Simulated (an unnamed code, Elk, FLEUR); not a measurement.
## BaF2: programs and potentials compared

```
Ba F
1.0
     4.45539    0.00000    0.00000
    -2.22770    3.85848    0.00000
     0.00000    0.00000    6.21667
Ba F
2 4
Cartesian
  2.2277 1.2862 4.6625
  0.0000 2.5723 1.5542
  0.0000 2.5723 4.6625
  2.2277 1.2862 1.5542
  0.0000 0.0000 0.0000
  0.0000 0.0000 3.1083
```

The cell comes from a database or a generator and needn't be the stable form of this composition.

Alike in all runs: task band structure; functional LDA; k mesh 7 × 7 × 5; occupations fermi-dirac, width 0.05 eV; no spin polarisation; no spin-orbit coupling. LDA stands for any of its common fits. Gaps are the smaller of the mesh's and the band path's.

```csv
program and potentials,plane-wave cutoff (eV),notes,band gap (eV)
"Elk, all-electron APW+lo",-,-,?
"FLEUR, all-electron, FLAPW",-,-,5.69
"unnamed code, all-electron LAPW, scalar-relativistic",-,-,5.69
```

**Question.** Estimate from the other rows what the run with Elk, all-electron APW+lo gave.

**Answer.** Band gap 5.68 eV. The other rows, which needn't bracket it: band gap 5.69.

Wall times with 6 atoms in the input: LDA band structure in the unnamed code, 17 s on 4 threads, on Arm Neoverse V2. The hosts were shared with other jobs. The unnamed code was a development build.
